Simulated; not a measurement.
# Bands of Yb

```yaml
crystal:
  lattice:
    - [3.85287, 0.00000, 0.00000]
    - [-1.92644, 3.33669, 0.00000]
    - [0.00000, 0.00000, 6.37705]
  atoms:
    - { symbol: Yb, position: [0.66667, 0.33333, 0.75000] }
    - { symbol: Yb, position: [0.33333, 0.66667, 0.25000] }
```

Atom numbers follow the list: Yb1, Yb2.

The cell is the one relaxed in the Materials Project (mp-141), not relaxed further here; entries there can be hypothetical.

Semilocal functionals without a Hubbard term describe localised f shells poorly; where the shell is localised, the real material differs.

No spin–orbit coupling, which matters for the heavy atoms here.

Computed with DFT, r2SCAN, all-electron LAPW, scalar-relativistic.

Numerical set-up: a Γ-centred 12×12×7 k mesh, Fermi–Dirac smearing of 0.03 eV, basis error target 1 meV/atom, no spin polarisation.

Points in fractions of the reciprocal vectors of this cell: Γ (0, 0, 0), M (0.5, 0, 0), K (0.333, 0.333, 0), A (0, 0, 0.5), L (0.5, 0, 0.5), H (0.333, 0.333, 0.5). The path joins them by straight lines in the order Γ–M–K–Γ–A–L–H–A–L; legs that retrace an earlier one aren't tabulated. Energies are in eV from the Fermi level.

Problem. Metal or insulator at this level of theory?

Solution. No gap opens: metallic or semimetallic.

Problem. Tabulate bands 32 to 37, counted from the lowest band of the run, along the path.

Solution. 
```json
{"k (1/Å)": "0.00", "point": "Γ", "band 32": "-0.29", "band 33": "-0.28", "band 34": "-0.28", "band 35": "0.01", "band 36": "2.98", "band 37": "3.07"}
{"k (1/Å)": "0.24", "point": "", "band 32": "-0.29", "band 33": "-0.29", "band 34": "-0.28", "band 35": "-0.02", "band 36": "2.35", "band 37": "3.11"}
{"k (1/Å)": "0.47", "point": "", "band 32": "-0.28", "band 33": "-0.27", "band 34": "-0.23", "band 35": "-0.06", "band 36": "1.34", "band 37": "2.33"}
{"k (1/Å)": "0.71", "point": "", "band 32": "-0.27", "band 33": "-0.25", "band 34": "-0.01", "band 35": "0.07", "band 36": "0.38", "band 37": "2.03"}
{"k (1/Å)": "0.94", "point": "M", "band 32": "-0.26", "band 33": "-0.26", "band 34": "-0.24", "band 35": "0.07", "band 36": "0.30", "band 37": "1.67"}
{"k (1/Å)": "1.08", "point": "", "band 32": "-0.26", "band 33": "-0.26", "band 34": "-0.24", "band 35": "0.12", "band 36": "0.30", "band 37": "1.68"}
{"k (1/Å)": "1.21", "point": "", "band 32": "-0.25", "band 33": "-0.25", "band 34": "-0.23", "band 35": "0.25", "band 36": "0.29", "band 37": "1.68"}
{"k (1/Å)": "1.35", "point": "", "band 32": "-0.25", "band 33": "-0.25", "band 34": "-0.24", "band 35": "0.12", "band 36": "0.42", "band 37": "1.70"}
{"k (1/Å)": "1.49", "point": "K", "band 32": "-0.25", "band 33": "-0.25", "band 34": "-0.25", "band 35": "-0.22", "band 36": "0.52", "band 37": "1.75"}
{"k (1/Å)": "1.76", "point": "", "band 32": "-0.26", "band 33": "-0.25", "band 34": "0.21", "band 35": "0.27", "band 36": "0.30", "band 37": "2.04"}
{"k (1/Å)": "2.03", "point": "", "band 32": "-0.28", "band 33": "-0.26", "band 34": "-0.09", "band 35": "-0.04", "band 36": "1.12", "band 37": "2.05"}
{"k (1/Å)": "2.30", "point": "", "band 32": "-0.29", "band 33": "-0.29", "band 34": "-0.28", "band 35": "-0.03", "band 36": "2.21", "band 37": "2.98"}
{"k (1/Å)": "2.57", "point": "Γ", "band 32": "-0.29", "band 33": "-0.28", "band 34": "-0.28", "band 35": "0.01", "band 36": "2.98", "band 37": "3.07"}
{"k (1/Å)": "2.70", "point": "", "band 32": "-0.28", "band 33": "-0.28", "band 34": "-0.28", "band 35": "0.19", "band 36": "2.87", "band 37": "3.04"}
{"k (1/Å)": "2.82", "point": "", "band 32": "-0.28", "band 33": "-0.27", "band 34": "-0.27", "band 35": "0.62", "band 36": "2.57", "band 37": "3.00"}
{"k (1/Å)": "2.94", "point": "", "band 32": "-0.28", "band 33": "-0.27", "band 34": "-0.27", "band 35": "1.12", "band 36": "2.13", "band 37": "3.00"}
{"k (1/Å)": "3.06", "point": "A", "band 32": "-0.27", "band 33": "-0.27", "band 34": "-0.27", "band 35": "1.63", "band 36": "1.63", "band 37": "3.08"}
{"k (1/Å)": "3.30", "point": "", "band 32": "-0.28", "band 33": "-0.27", "band 34": "-0.27", "band 35": "1.61", "band 36": "1.61", "band 37": "2.68"}
{"k (1/Å)": "3.54", "point": "", "band 32": "-0.28", "band 33": "-0.27", "band 34": "-0.27", "band 35": "1.37", "band 36": "1.37", "band 37": "2.09"}
{"k (1/Å)": "3.77", "point": "", "band 32": "-0.27", "band 33": "-0.26", "band 34": "-0.26", "band 35": "0.72", "band 36": "0.72", "band 37": "1.85"}
{"k (1/Å)": "4.01", "point": "L", "band 32": "-0.26", "band 33": "-0.25", "band 34": "-0.25", "band 35": "0.29", "band 36": "0.29", "band 37": "1.74"}
{"k (1/Å)": "4.14", "point": "", "band 32": "-0.26", "band 33": "-0.25", "band 34": "-0.25", "band 35": "0.30", "band 36": "0.30", "band 37": "1.65"}
{"k (1/Å)": "4.28", "point": "", "band 32": "-0.26", "band 33": "-0.23", "band 34": "-0.23", "band 35": "0.33", "band 36": "0.33", "band 37": "1.39"}
{"k (1/Å)": "4.41", "point": "", "band 32": "-0.26", "band 33": "-0.12", "band 34": "-0.12", "band 35": "0.36", "band 36": "0.36", "band 37": "0.94"}
{"k (1/Å)": "4.55", "point": "H", "band 32": "-0.25", "band 33": "0.16", "band 34": "0.16", "band 35": "0.37", "band 36": "0.37", "band 37": "0.53"}
{"k (1/Å)": "4.82", "point": "", "band 32": "-0.27", "band 33": "-0.24", "band 34": "-0.24", "band 35": "0.70", "band 36": "0.70", "band 37": "1.38"}
{"k (1/Å)": "5.09", "point": "", "band 32": "-0.28", "band 33": "-0.26", "band 34": "-0.26", "band 35": "1.27", "band 36": "1.27", "band 37": "1.95"}
{"k (1/Å)": "5.37", "point": "", "band 32": "-0.28", "band 33": "-0.27", "band 34": "-0.27", "band 35": "1.60", "band 36": "1.60", "band 37": "2.58"}
{"k (1/Å)": "5.64", "point": "A", "band 32": "-0.27", "band 33": "-0.27", "band 34": "-0.27", "band 35": "1.63", "band 36": "1.63", "band 37": "3.08"}
```

Cost: the run behind this (2 atoms in its input) took 62 s (wall time) on one thread (processor not recorded). The program was a development build.
